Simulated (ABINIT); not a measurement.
Crystal: LiHPd.

```
Pd Li H
1.0
     2.77947    0.00000    0.00000
     0.00000    2.77947    0.00000
     0.00000    0.00000    3.90432
Pd Li H
1 1 1
Direct
  0.00000 0.00000 0.00000
  0.50000 0.50000 0.50000
  0.50000 0.50000 0.00000
```

The cell comes from a database or a generator and needn't be the stable form of this composition.

```yaml
Program: ABINIT 10.8.3 (patched build)
Task: single point
Functional: PBE
Potentials_or_basis: JTH PAW PBE v2.0
Cutoff: 680 eV
k_mesh: 10 × 10 × 7
Occupations: fermi-dirac, width 0.05 eV
Spin: no spin polarisation
```

On this cell: pressure 1.9 GPa; largest force under 0.003 eV/Å; band gap on the k mesh none (metal or under the smearing width).

The same run follows on a disturbed copy (atoms moved at random, drawn with an rms of 0.05 Å):

```
Pd Li H
1.0
     2.77947    0.00000    0.00000
     0.00000    2.77947    0.00000
     0.00000    0.00000    3.90432
Pd Li H
1 1 1
Direct
  0.98914 0.01365 0.99681
  0.50689 0.50730 0.49714
  0.51449 0.51445 0.99723
```

Task: What does the disturbed cell give?

Result: The energy (extrapolated to zero smearing) moves by +1.3 meV/atom; pressure 2.1 GPa; largest force 0.132 eV/Å; band gap on the k mesh none (metal or under the smearing width).

Forces on the atoms (eV/Å):
```
Pd   0.130 -0.021  0.007
Li  -0.065  0.023 -0.003
H   -0.065 -0.002 -0.004
```

Stress tensor (GPa, compression positive):
```
2.20 0.00 0.00
0.00 2.26 0.00
0.00 0.00 1.88
```

Of two timed runs behind this (PBE single point; inputs of 3 atoms), the shorter needed 80 s of wall time and the longer 4.9 min, on one thread of Arm Neoverse V1. Launch command: `abinit run.abi > log 2>&1`. The hosts were shared, so the times are rough.
